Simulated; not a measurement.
## AlGaP2: random displacements

The calculation used DFT PBE, scalar-relativistic, plane waves, PAW. Settings: plane waves to 420 eV, k-mesh 8×8×6 (Γ-centred), Gaussian smearing 0.05 eV. No spin polarisation. Energies are free energies at this smearing, counted from the undisturbed cell; pressure is positive in compression.

The undisturbed cell (relaxed at this level; it needn't be the usual structure):

```
Al Ga P
1.0
     3.89608    0.00000    0.00000
     0.00000    3.89608    0.00000
     0.00000    0.00000    5.50200
Al Ga P
1 1 2
Cartesian
  1.9480 1.9480 2.7510
  0.0000 0.0000 0.0000
  0.0000 1.9480 1.3819
  1.9480 0.0000 4.1201
```

The atoms are displaced (Å, in the unstrained cell):

| atom | ux | uy | uz |
| --- | --- | --- | --- |
| Al1 | -0.693 | 0.134 | -0.430 |
| Ga2 | 0.276 | -0.117 | 0.359 |
| P3 | 0.227 | 0.121 | 0.120 |
| P4 | 0.189 | -0.138 | -0.048 |

The cell is not strained.

Task: What are the energy change, the stress and the forces?

Result: ΔE = 5962.4 meV/atom; stress (xx, yy, zz, yz, xz, xy; compression positive) (111.26, 7.37, 69.45, -6.52, 91.21, 1.99) GPa.
| atom | Fx (eV/Å) | Fy | Fz |
| --- | --- | --- | --- |
| Al1 | 59.16 | 0.48 | 48.91 |
| Ga2 | -0.02 | 3.18 | -5.32 |
| P3 | -58.27 | -4.12 | -43.93 |
| P4 | -0.88 | 0.47 | 0.34 |

Cost: 1 run of about 0.79 core-minutes, on Arm Neoverse V2 (shared hosts).